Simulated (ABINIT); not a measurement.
Crystal: CuO.

```
Cu O
1.0
     1.99097   -2.15355    0.00000
     1.99097    2.15355    0.00000
     0.00000    0.00000    5.15593
Cu O
2 2
Cartesian
  0.9955 -1.0768 0.0000
  0.9955 1.0768 2.5780
  1.9910 0.0000 1.2890
  1.9910 0.0000 3.8669
```

Measurements of this composition are mostly on another form, of space group No. 15.

Base run:

| Quantity | Value |
| --- | --- |
| Program | ABINIT 10.8.3 (patched build) |
| Functional | PBEsol |
| Potentials or basis | PseudoDojo NC SR PBEsol v0.4.1 standard |
| Cutoff | 1143 eV |
| k mesh | 7 × 7 × 4 |
| Occupations | fermi-dirac, width 0.05 eV |
| Spin | no spin polarisation |

Its results: band gap on the k mesh none (metal or under the smearing width); pressure -7.4 GPa.

Task: The run is repeated on the same cell with these changes: functional from PBEsol to LDA; potentials or basis from PseudoDojo NC SR PBEsol v0.4.1 standard to PseudoDojo NC SR LDA v0.4.1 standard; cutoff from 1143 eV to 1252 eV. What comes out?

Result: Band gap on the k mesh none (metal or under the smearing width); pressure -12.4 GPa.

Caveats: the run has no spin polarisation; semilocal functionals often make such compounds metallic where correlation or magnetic order opens a gap, which also shifts bond lengths.

Wall time of the runs with 4 atoms in the input: PBEsol single point, 66 s on 4 MPI ranks of Arm Neoverse V1; LDA single point, 4.8 min on one thread of AMD EPYC 7R43 (Zen 3). Launch command of the longer: `abinit run.abi > log 2>&1`. This isn't a like-for-like benchmark. The hosts were shared with other jobs.
